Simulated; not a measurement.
RbAu:

```xyz
2
Lattice="4.0980 0.0000 0.0000 0.0000 4.0980 0.0000 0.0000 0.0000 4.0980" Properties=species:S:1:pos:R:3 pbc="T T T"
Au    0.0000    0.0000    0.0000
Rb    2.0490    2.0490    2.0490
```

Base run:

| Property | Result |
| --- | --- |
| Program | unnamed code |
| Functional | PBEsol |
| Potentials or basis | all-electron LAPW, non-relativistic |
| Cutoff | 131 eV (chosen from the basis error) |
| Basis error allowed | 0.001 eV/atom |
| k mesh | 7 × 7 × 7 |
| Occupations | fermi-dirac, width 0.05 eV |
| Spin | no spin polarisation |

Its results: pressure 1.9 GPa.

The run is repeated on the same cell with these changes: potentials or basis from all-electron LAPW, non-relativistic to all-electron PAW datasets made for the crystal. What comes out?

Pressure -0.8 GPa.

Caveats: relativity is left out, which matters for the heavier elements (some runs).

The runs don't all hold the same shells in valence.

Run times: two timed runs behind this (PBEsol band structure; inputs of 2 atoms) needed 16 s of wall time each, on one thread of Arm Neoverse N1. The hosts were shared, and the program was a development build.
